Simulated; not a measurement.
## Polymorphs of LiCu₂P₂

Computed with an electronic-structure code, DFT PBE, scalar-relativistic, plane waves, PAW. Settings: cutoff 420 eV, Γ-centred meshes no coarser than 0.19 Å⁻¹ for metals and 0.3 Å⁻¹ for insulators (2π included), Gaussian smearing.

These are static lattice energies at zero pressure. Larger cells and other orderings weren't all tried, so the list isn't exhaustive. For metals, differences of a few meV/atom aren't resolved. No run is spin-polarised.

| # | started from | space group | atoms | V (Å³/atom) | ΔE (meV/atom) | gap on mesh (eV) |
| --- | --- | --- | --- | --- | --- | --- |
| 1 | database cell | I4/mmm (No. 139) | 5 | 14.5 | 0 | 0.00 |
| 2 | sites of a reported YAl2Si2 cell, changed | P-3m1 (No. 164) | 5 | 15.3 | 166 | 0.00 |

The lowest structure: Space group I4/mmm (No. 139), tetragonal, a = 3.899 Å, c = 9.529 Å. Li has 8 P at 2.96 Å and 8 Cu at 3.08 Å (next P at 3.69 Å); around Cu lie 4 P at 2.34 Å, 4 Cu at 2.76 Å and 4 Li at 3.08 Å; P is coordinated by 1 P at 2.16 Å and 4 Cu at 2.34 Å. Its energy against the elements is -0.34 eV/atom. Formation energies are uncorrected and refer to the lowest elemental structures computed at the same level.

```xyz
5
Lattice="-1.9497 1.9497 4.7645 1.9497 -1.9497 4.7645 1.9497 1.9497 -4.7645" Properties=species:S:1:pos:R:3 pbc="T T T"
Li    0.0000    0.0000    0.0000
Cu    0.0000    1.9497    2.3823
Cu    1.9497    0.0000    2.3823
P     0.0000    0.0000    3.6851
P     0.0000    0.0000    5.8439
```

The second: Space group P-3m1 (No. 164), trigonal, a = 3.882 Å, c = 5.860 Å. Li is coordinated by 6 P at 2.72 Å and 6 Cu at 2.99 Å; around Cu lie 4 P at 2.28–2.34 Å; around P lie 4 Cu at 2.28–2.34 Å and 3 Li at 2.72 Å.

Run times: 9 of the runs behind this needed 3.3 s to 3.5 min of wall time each (median 5.6 s), on 1 to 2 threads of AMD EPYC 9R45 (Zen 5) or Intel Xeon Platinum 8259CL (Skylake/Cascade Lake), where recorded. Launch command of the longest: `dft run input.yaml --threads 1 --pin off --max-ram 2560MiB --backend cpu --events-out ev --progress --plain --runs-dir out`. Some hosts were shared, so the times are rough. The program was a development build.
